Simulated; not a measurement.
# YRh under pressure: fit and missing row

YRh, Pm-3m, a = 3.417 Å. The structure is a COD entry; whether it is the stable form wasn't checked. The program: r2SCAN, PAW, 500 eV, Γ-centred 12×12×12 mesh on 2 atoms, Gaussian smearing 0.10 eV; no spin polarisation. Cell and atoms are relaxed at each pressure, and no other structure is tried, so the rows at high pressure may lie past a change of phase.

```tsv
V (Å³/atom)	P (GPa)
?	90.04
15.494	50.00
17.085	24.98
18.302	12.00
19.301	4.06
19.771	1.00
19.941	-0.02
20.113	-1.00
```

Take V0 = 19.941 Å³/atom, count pressures from its P0 = -0.02 GPa, fit the third-order Birch–Murnaghan form to the other rows, and predict the missing volume.

With the Eulerian strain f = ½[(V0/V)^(2/3) − 1] and y = (P − P0)/[3f(1 + 2f)^(5/2)], the form is the line y = B0 + 1.5 B0 (B0′ − 4) f. Rows (f, y): 0.09160, 119.5; 0.05427, 118.7; 0.02942, 118.0; 0.01099, 117.2; 0.00286, 117.2; -0.00285, 116.3. Means f = 0.03105, y = 117.82; Σ(Δf)² = 0.006554, ΣΔfΔy = 0.2033; the slope is their ratio. y = 116.9 + 31.02 f GPa, so B0 = 116.9 GPa and B0′ = 4 + 2 × (31.02)/(3 × 116.9) = 4.18. P = 90.04 GPa is met at f = 0.13589 (y = 121.12), so V = V0 (1 + 2f)^(−3/2) = 13.904 Å³/atom. The run gave 13.870 Å³/atom, so the fit is 0.034 Å³/atom too high, 0.54 % of the span of the series, against an rms of 0.002 Å³/atom on the fitted rows. The row lies outside the fitted range. The points of y bend away from a line: a fourth-order term fitted to them gives P = 89.90 GPa at this row's volume (the line 91.12, the run 90.04).

The mesh isn't the same in all rows (12×12×12, 14×14×14).

Cost: 8 of the runs behind this (inputs of 2 atoms) took 18 to 49 s of wall time each (median 37 s), on one thread of Arm Neoverse V1 or Arm Neoverse V2. Among them: r2SCAN cell relaxation, 33 s. Launch command: `dft run input.yaml --threads 1 --pin off --max-ram 2560MiB --backend cpu --events-out ev --progress --plain --runs-dir out`. The hosts were shared with other jobs. The program was a development build.
